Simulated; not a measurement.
A run of the program is set up as follows.

Contents of input.yaml:

```yaml
crystal:
  lattice:
    - [2.0327141219, 1.1735880455, 3.7165943]
    - [-2.0327141219, 1.1735880455, 3.7165943]
    - [0.0, -2.3471760909, 3.7165943]
  atoms:
    - { symbol: Sb, position: [0.77090159, 0.77090159, 0.77090159] }
    - { symbol: As, position: [0.22910041, 0.22910041, 0.22910041] }
hamiltonian:
  xc: pbe
  pseudopotentials: { kind: paw }
kpoints:
  mp_grid: { grid: [8, 8, 8] }
scf:
  occupations: { method: gaussian, width: 0.028 }
output:
  forces: true
  stress: true
  eigenvalues: true
  write_density: true
  write_potential: true
  elf: true
  volumetric_format: npy
```

Potentials or basis: built-in PAW.

Launch:

```bash
$ dft run input.yaml --threads 2 --pin off --max-ram 5632MiB --backend cpu --events-out ev --progress --plain --runs-dir out
```

Task: What does it give for the band gap on the k mesh?

Result: None (metal or under the smearing width).

Task: Predict the largest force.

Result: 0.162 eV/Å.

Task: Estimate the pressure.

Result: 1.1 GPa.

Forces on the atoms (eV/Å):
```
Sb   0.000  0.000 -0.162
As   0.000  0.000  0.162
```

The run has no spin-orbit coupling, so splittings on Sb are missing.

Cost: the PBE single point behind this (2 atoms in its input) needed 6.9 s (wall time) on 2 threads of Intel Xeon at 2.5 GHz (Skylake/Cascade Lake), with a peak memory of 0.42 GiB. The host was shared, so the time is rough. The program was a development build.
